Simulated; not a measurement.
Runs of the program on Ta2C. It takes space group P-3m1 (No. 164, trigonal). The conventional cell has a = 3.106 Å, b = 3.106 Å, c = 4.946 Å, α = 90.00°, β = 90.00°, γ = 120.00°. Around Ta (site symmetry 3m) lie 3 C at 2.18 Å. C (site symmetry -3m) has 6 Ta at 2.18 Å as nearest neighbours.

```tsv
level	potentials or basis	cutoff (eV)	basis error allowed	pressure (GPa)	largest force (eV/Å)
LDA	all-electron LAPW, scalar-relativistic	316	0.002 eV/atom	(a)	0.14
PBEsol	all-electron LAPW, inner shells corrected to Dirac's equation	316	0.002 eV/atom	(b)	-
PBEsol	all-electron LAPW, non-relativistic	313	0.002 eV/atom	11.5	0.05
PBEsol	all-electron LAPW, scalar-relativistic	316	0.002 eV/atom	-3.2	-
PBEsol	all-electron PAW datasets made for the crystal	460	-	-3.2	-
r2SCAN	all-electron LAPW, scalar-relativistic	316	0.002 eV/atom	1.0	0.25
```

Alike in all rows: task band structure; no spin polarisation; cell as given; k mesh 10 × 10 × 6; smearing fermi-dirac 0.05 eV.

Q: Estimate the missing entries.

A: (a) -8.4; (b) -3.1.

Caveats: relativity is left out, which matters for the heavier elements (some runs).

The runs don't all hold the same shells in valence.

Wall time of the runs with 3 atoms in the input: LDA band structure, 31 s; PBEsol band structure (4 runs), 26 to 34 s each; r2SCAN band structure, 37 s. They ran on 2 threads of Arm Neoverse V2. Each time covers all that its run computed. The hosts were shared, and the program was a development build.
